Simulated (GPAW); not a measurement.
# BaO2 (I4/mmm) in GPAW: reference runs

Aim: a first look at BaO2 with PBEsol, on the cell as given.

All numbers are computed with GPAW 26.7.0; they aren't measurements. Logs are shortened: lines on timing, memory, paths and dates and some standing lists are left out, and cuts for length are marked. The log counts tension as positive stress, the text compression.

### Step 1. The structure

It takes space group I4/mmm (No. 139, tetragonal). The conventional cell has a = 3.802 Å, b = 3.802 Å, c = 6.779 Å, α = 90.00°, β = 90.00°, γ = 90.00°. Around Ba (site symmetry 4/mmm) lie 10 O at 2.65 to 2.79 Å. Around O (site symmetry 4mm) lie 1 O at 1.48 Å.

### Step 2. Single point, PBEsol

run.py reads:

```python
from ase import Atoms
from ase.dft.bandgap import bandgap
from ase.io import write
from ase.units import Bohr, GPa
from gpaw import GPAW, PW, setup_paths
from gpaw.elf import elf_from_dft_calculation

setup_paths.insert(0, '.')

atoms = Atoms(['Ba', 'O', 'O'],
              cell=[[-1.9008, 1.9008, 3.3893],
                    [1.9008, -1.9008, 3.3893],
                    [1.9008, 1.9008, -3.3893]],
              scaled_positions=[[0.0, 0.0, 0.0],
                                [0.6093, 0.6093, 0.0],
                                [0.3907, 0.3907, 0.0]],
              pbc=True)

calc = GPAW(mode=PW(800),
            xc='PBEsol',
            kpts={'size': (10, 10, 10), 'gamma': True},
            occupations={'name': 'fermi-dirac', 'width': 0.05},
            nbands=21,
            convergence={'density': 1e-05, 'energy': 1e-05},
            maxiter=150,
            txt='gpaw.txt')
atoms.calc = calc
energy = atoms.get_potential_energy()
forces = atoms.get_forces()
stress = atoms.get_stress()
calc.write('gs.gpw')
write('result.traj', atoms)
print(f'Energy: {energy:.6f} eV')
print('Forces (eV/A):')
print(forces.round(4))
print('Stress (GPa):', (stress / GPa).round(3))
print('Fermi level:', round(calc.get_fermi_level(), 4), 'eV')
print(f'Gap: {bandgap(calc)[0]:.4f} eV, direct: {bandgap(calc, direct=True)[0]:.4f} eV')

# fields on the real-space grid
write('density.cube', atoms, data=calc.get_pseudo_density() * Bohr**3)
write('potential.cube', atoms, data=calc.get_electrostatic_potential())
write('elf.cube', atoms, data=elf_from_dft_calculation(calc).data)
```

Potentials or basis: PAW data sets generated in the run's folder for this functional, pw.

Launch:

```bash
$ gpaw-setup -f PBEsol Ba O
$ OMP_NUM_THREADS=1 python run.py
```

gpaw.txt:

```text
__  _  _
 | _ |_)|_||  |
 |__||  | ||/\| - 26.7.0

Input parameters:
  mode=PW(ecut=800.0),
  convergence={'density': 1e-05, 'energy': 1e-05},
  kpts=MonkhorstPack(size=(10, 10, 10), gamma=True),
  maxiter=150,
  nbands=21,
  occupations=Occupations(name='fermi-dirac', width=0.05),
  xc=XC(name='PBEsol')

Diagonalizing LCAO Hamiltonian
Converting LCAO to pw mode

       O

       O

       Ba

Atoms  # Å, Bohr magnetons
|   | symbol |        x |         y |        z |    initial magnetic moments |
|---|--------|----------|-----------|----------|-----------------------------|
| 0 |     Ba | 0.000000 |  0.000000 | 0.000000 | ( 0.0000,  0.0000,  0.0000) |
| 1 |      O | 0.000000 | -0.000000 | 4.130201 | ( 0.0000,  0.0000,  0.0000) |
| 2 |      O | 0.000000 | -0.000000 | 2.648399 | ( 0.0000,  0.0000,  0.0000) |

Unit cell  # Å
| periodic |         x |         y |         z |  lengths |     angles |
|----------|-----------|-----------|-----------|----------|------------|
|      yes | -1.900800 |  1.900800 |  3.389300 | 4.325903 | 127.868841 |
|      yes |  1.900800 | -1.900800 |  3.389300 | 4.325903 | 127.868841 |
|      yes |  1.900800 |  1.900800 | -3.389300 | 4.325903 |  76.837597 |

Number of symmetries: 16
Symmetry operations  # r_c * U_cc + t_c -> r_c
|    | kind |            matrix            |
|----|------|------------------------------|
|  0 |  σ   |  1, 1, 1,  0, 0,-1,  0,-1, 0 |
|  1 |  C4  |  1, 1, 1,  0, 0,-1, -1, 0, 0 |
|  2 |  E   |  1, 0, 0,  0, 1, 0,  0, 0, 1 |
|  3 |  σ   |  1, 0, 0,  0, 1, 0, -1,-1,-1 |
|  4 |  σ   |  0, 1, 0,  1, 0, 0,  0, 0, 1 |
|  5 |  C2  |  0, 1, 0,  1, 0, 0, -1,-1,-1 |
|  6 |  C2  |  0, 0, 1, -1,-1,-1,  1, 0, 0 |
|  7 |  S4  |  0, 0, 1, -1,-1,-1,  0, 1, 0 |
|  8 |  C4  |  0, 0,-1,  1, 1, 1,  0,-1, 0 |
|  9 |  σ   |  0, 0,-1,  1, 1, 1, -1, 0, 0 |
| 10 |  σ   |  0,-1, 0, -1, 0, 0,  1, 1, 1 |
| 11 |  C2  |  0,-1, 0, -1, 0, 0,  0, 0,-1 |
| 12 |  C2  | -1, 0, 0,  0,-1, 0,  1, 1, 1 |
| 13 |  i   | -1, 0, 0,  0,-1, 0,  0, 0,-1 |
| 14 |  S4  | -1,-1,-1,  0, 0, 1,  1, 0, 0 |
| 15 |  C2  | -1,-1,-1,  0, 0, 1,  0, 1, 0 |

BZ-sampling:
  Number of BZ points: 1000
  Number of IBZ points: 102

  Monkhorst-Pack size: [10, 10, 10]
  Monkhorst-Pack shift: [0.05, 0.05, 0.05]

K-points  # in reciprocal-cell coordinates
|     |                                coordinates |     weight |
|-----|--------------------------------------------|------------|
|   0 | (  0.00000000,   0.00000000,   0.00000000) | 0.00100000 |
|   1 | (  0.10000000,  -0.10000000,   0.00000000) | 0.00400000 |
|   2 | (  0.10000000,  -0.10000000,   0.10000000) | 0.00400000 |
|   3 | (  0.10000000,   0.00000000,   0.00000000) | 0.00800000 |
|   4 | (  0.10000000,   0.10000000,  -0.10000000) | 0.00200000 |
|   5 | (  0.20000000,  -0.20000000,   0.00000000) | 0.00400000 |
|   6 | (  0.20000000,  -0.20000000,   0.10000000) | 0.00800000 |
|   7 | (  0.20000000,  -0.20000000,   0.20000000) | 0.00400000 |
|   8 | (  0.20000000,  -0.10000000,   0.00000000) | 0.01600000 |
|   9 | (  0.20000000,  -0.10000000,   0.10000000) | 0.00800000 |
| ... |                                            |            |
| 101 | (  0.50000000,   0.50000000,   0.50000000) | 0.00100000 |

Plane wave coefficients: 2560
Cutoff: 800.0 eV

Spin-components: 1 (collinear spins)
Bands:           21
Projectors:      16
Spin-degeneracy: 2
Datatype:        complex128

Parallelization:
  kpt:    1
  domain: 1
  band:   1

Density:
  Valence electrons: 22.0
  Components: 1
  Grid points: [30 30 30]
  Charge: 0.0  # |e|

Potential:
  Grid points: [30 30 30]

species:
  Ba:
    name:    Barium
    Z:       56.0
    valence: 10
    core:    46
    charge:  0.0  # [|e|]
    compensation charges:
      type: gauss
      rc: 0.37  # [Å]
      lmax: 2
    cutoffs:
      filter: 2.06  # [Å]
      core: 2.33  # [Å]
    projectors
    | kind |    occ | energy [eV] | rcut [Å] |
    |------|--------|-------------|----------|
    |   5s |  2.000 |     -33.673 |    1.164 |
    |   6s |  2.000 |      -3.245 |    1.164 |
    |   5p |  6.000 |     -18.749 |    1.164 |
    |    p |        |       0.000 |    1.164 |
    |    d |        |       0.000 |    1.164 |
    |    d |        |      27.211 |    1.164 |

    Using partial waves for Ba as LCAO basis

  O:
    name:    Oxygen
    Z:       8.0
    valence: 6
    core:    2
    charge:  0.0  # [|e|]
    compensation charges:
      type: gauss
      rc: 0.21  # [Å]
      lmax: 2
    cutoffs:
      filter: 1.17  # [Å]
      core: 0.83  # [Å]
    projectors
    | kind |    occ | energy [eV] | rcut [Å] |
    |------|--------|-------------|----------|
    |   2s |  2.000 |     -23.808 |    0.688 |
    |   2p |  4.000 |      -8.972 |    0.598 |
    |    s |        |       3.404 |    0.688 |
    |    p |        |      18.239 |    0.598 |
    |    d |        |       0.000 |    0.619 |

    Using partial waves for O as LCAO basis

Reference energy: -225258.661900  # eV

eigensolver:
  PPCG
  Converge bands: occupied
  niter=2

density mixing:
  MSR1-Mixer
  Pratt-step length: 0.05
  Maximum mixing coefficient: 0.75
  Old densities: 10
  SVD Regularization: 0.005
  Good broyden scale: 1.0
  Trust region scale: 1.0
  Backstep threshold: 4.0
  History deletion threshold: 6.0
  Fourier metric: weight=20.0, sigma=0.015

occupation numbers:
  Fermi-Dirac:
    width: 0.0500  # eV

poisson solver:
  ecut: 6400.0  # eV

xc functional:
  name: PBEsol with 2 nearest neighbor stencil

convergence criteria:
- Maximum integral of absolute [dens]ity change: 1e-05 electrons / valence electron
- Maximum [total energy] change in last 3 cyles: 1e-05 eV / valence electron
- Maximum integral of absolute [eigenst]ate change: 4e-08 eV^2 / valence electron
maximum number of iterations: 150

SCF iterations
|iter     | |      energy | eigst |  dens |
|---------|-|-------------|-------|-------|
|iter:   1| |  -19.778275 | +0.56 |       |
|iter:   2| |  -19.597357 | -1.68 | -1.01 |
|iter:   3| |  -18.809842 | -1.65 | -1.06 |
|iter:   4| |  -18.772045 | -2.83 | -1.55 |
|iter:   5| |  -18.770789 | -3.69 | -2.07 |
|iter:   6| |  -18.770796 | -5.09 | -2.79 |
|iter:   7| |  -18.770818c| -5.99 | -3.28 |
|iter:   8| |  -18.770819c| -7.65c| -3.96 |
|iter:   9| |  -18.770819c| -8.05c| -4.54 |
|iter:  10| |  -18.770819c| -8.48c| -5.31c|

Converged in 10 steps
Energy contributions relative to reference atoms: (reference = -225258.661900)

Energy contributions:
  Kinetic:          19.027449
  Coulomb:         -16.908866
  Zero:              0.429674
  External:          0.000000
  Xc:              -21.319076
  Entropy:          -0.000000
  Spinorbit:         0.000000
  ----------------------------
  Free energy:     -18.770819
  Extrapolated:    -18.770819

dipole moment: (-22.175060, -22.175060, -1.397744)  # |e|*Ang

Fermi level: 8.161
Eigenvalues  # (at kpt = [0.000, 0.000, 0.000])
| band index |      eig [eV] | occ [0-2] |
|------------|---------------|-----------|
|          0 |       -19.096 |     2.000 |
|        ... |               |           |
|          3 |        -3.807 |     2.000 |
|          4 |        -3.803 |     2.000 |
|          5 |        -3.803 |     2.000 |
|          6 |         0.770 |     2.000 |
|          7 |         3.627 |     2.000 |
|          8 |         3.627 |     2.000 |
[... 8 lines left out ...]
|         17 |        15.006 |     0.000 |
|         18 |        16.256 |     0.000 |
|        ... |               |           |
|         20 |        26.836 |     0.000 |

Gap: 2.026 eV
Transition (v -> c):
  (s=0, k=101, n=10, [0.50, 0.50, 0.50]) -> (s=0, k=101, n=11, [0.50, 0.50, 0.50])
No difference between direct/indirect transitions

Forces  # eV/Ang
|        x |        y |        z |
|----------|----------|----------|
| -0.00000 |  0.00000 |  0.00000 |  # Ba   0
| -0.00000 |  0.00000 | -0.22418 |  # O    1
|  0.00000 | -0.00000 |  0.22418 |  # O    2

Stress tensor  # eV/Ang^3
|        x |         y |         z |
|----------|-----------|-----------|
| 0.002327 |  0.000000 |  0.000000 |
| 0.000000 |  0.002327 | -0.000000 |
| 0.000000 | -0.000000 |  0.004117 |

# Writing to gs.gpw (mode='')
```

Run time: 48 s. Hardware: 1 thread of AMD EPYC 9R45 (Zen 5), shared host; peak memory 0.3 GiB.

Results:

| Item | Value |
| --- | --- |
| Free energy | -18.7708 eV |
| Pressure | -0.5 GPa |
| Largest force | 0.224 eV/Å |
| Band gap on the k mesh | 2.03 eV, direct |

Forces on the atoms (eV/Å):
```
Ba   0.000  0.000  0.000
O    0.000  0.000 -0.224
O    0.000  0.000  0.224
```

Caveat: spin-orbit coupling is left out, which moves the levels of the heavy elements. A k mesh can miss the band edges.
